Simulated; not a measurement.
Method: DFT PBEsol, scalar-relativistic, plane waves, PAW.

Structure of NaTl:

```
Na Tl
1.0
     0.00000    3.73796    3.73796
     3.73796    0.00000    3.73796
     3.73796    3.73796    0.00000
Na Tl
2 2
Direct
  0.50000 0.50000 0.50000
  0.75000 0.75000 0.75000
  0.00000 0.00000 0.00000
  0.25000 0.25000 0.25000
```

Cutoff 420 eV; k points 10×10×10 on the computed 4-atom cell (Γ-centred); Gaussian smearing, width 0.10 eV; no spin polarisation.

Levels along Γ–X–U | K–Γ–L–W–X, in eV from the Fermi level, sorted by energy at each point. Points in fractions of the primitive reciprocal vectors: Γ (0.000 0.000 0.000), X (0.500 0.000 0.500), U (0.625 0.250 0.625), K (0.375 0.375 0.750), L (0.500 0.500 0.500), W (0.500 0.250 0.750).
```
point k (1/Å, with 2π) band 19  band 20  band 21  band 22  band 23  band 24  band 25
    Γ             0.000    -8.95    -2.83     0.82     0.82     0.82     1.67     1.67
    -             0.120    -8.90    -3.01     0.42     0.42     0.97     1.18     2.13
    -             0.240    -8.74    -3.44    -0.15    -0.15     0.63     1.27     2.89
    -             0.360    -8.48    -4.02    -0.67    -0.67     0.20     1.30     3.37
    -             0.480    -8.12    -4.66    -1.08    -1.08    -0.10     0.92     3.88
    -             0.600    -7.68    -5.32    -1.38    -1.38    -0.26     0.46     4.70
    -             0.720    -7.17    -5.97    -1.57    -1.57    -0.29     0.08     5.67
    X             0.841    -6.59    -6.59    -1.63    -1.63    -0.17    -0.17     6.09
    -             0.883    -6.60    -6.59    -1.70    -1.62    -0.17    -0.08     5.92
    -             0.925    -6.61    -6.57    -1.85    -1.60    -0.15     0.14     5.61
    -             0.968    -6.64    -6.53    -2.04    -1.57    -0.13     0.46     5.28
    -             1.010    -6.68    -6.48    -2.23    -1.52    -0.10     0.82     4.95
    -             1.053    -6.73    -6.41    -2.40    -1.47    -0.05     1.21     4.64
    -             1.095    -6.80    -6.34    -2.54    -1.39    -0.01     1.61     4.34
    U             1.138    -6.88    -6.24    -2.65    -1.31     0.05     2.03     4.06
    K             1.138    -6.88    -6.24    -2.65    -1.31     0.05     2.03     4.06
    -             1.265    -7.21    -5.88    -2.75    -0.99     0.23     3.05     3.37
    -             1.392    -7.63    -5.40    -2.54    -0.60     0.39     2.93     3.03
    -             1.520    -8.05    -4.82    -2.07    -0.16     0.43     2.56     2.68
    -             1.647    -8.43    -4.17    -1.41     0.26     0.39     2.12     2.24
    -             1.774    -8.71    -3.53    -0.60     0.39     0.58     1.78     1.93
    -             1.902    -8.89    -3.03     0.28     0.57     0.77     1.60     1.73
    Γ             2.029    -8.95    -2.83     0.82     0.82     0.82     1.67     1.67
    -             2.133    -8.91    -2.97     0.46     0.67     0.67     1.70     1.83
    -             2.237    -8.79    -3.33    -0.11     0.40     0.40     2.03     2.14
    -             2.341    -8.60    -3.86    -0.57     0.14     0.14     2.36     2.36
    -             2.445    -8.34    -4.45    -0.91    -0.08    -0.08     2.41     2.41
    -             2.549    -8.05    -5.01    -1.12    -0.24    -0.24     2.35     2.35
    -             2.653    -7.78    -5.46    -1.25    -0.34    -0.34     2.29     2.29
    L             2.757    -7.65    -5.65    -1.29    -0.37    -0.37     2.26     2.26
    -             2.842    -7.63    -5.66    -1.53    -0.44    -0.12     2.10     2.37
    -             2.927    -7.55    -5.68    -1.95    -0.64     0.28     1.90     2.71
    -             3.012    -7.43    -5.75    -2.30    -0.94     0.65     1.83     3.23
    -             3.096    -7.26    -5.86    -2.53    -1.31     0.98     1.89     3.54
    -             3.181    -7.05    -6.05    -2.60    -1.70     1.30     2.03     3.10
    -             3.266    -6.81    -6.29    -2.53    -2.04     1.62     2.11     2.85
    W             3.351    -6.55    -6.55    -2.33    -2.33     1.93     1.93     2.97
    -             3.411    -6.55    -6.55    -2.31    -2.31     1.71     1.71     3.21
    -             3.471    -6.56    -6.56    -2.24    -2.24     1.31     1.31     3.68
    -             3.531    -6.57    -6.57    -2.13    -2.13     0.89     0.89     4.23
    -             3.591    -6.58    -6.58    -1.98    -1.98     0.50     0.50     4.80
    -             3.651    -6.59    -6.59    -1.82    -1.82     0.17     0.17     5.36
    -             3.711    -6.59    -6.59    -1.69    -1.69    -0.08    -0.08     5.85
    X             3.771    -6.59    -6.59    -1.63    -1.63    -0.17    -0.17     6.09
```

Spin-orbit coupling is left out, which matters for the bands of heavy elements.

Cost: 1 run of about 0.85 core-minutes, on Arm Neoverse V1 (shared hosts).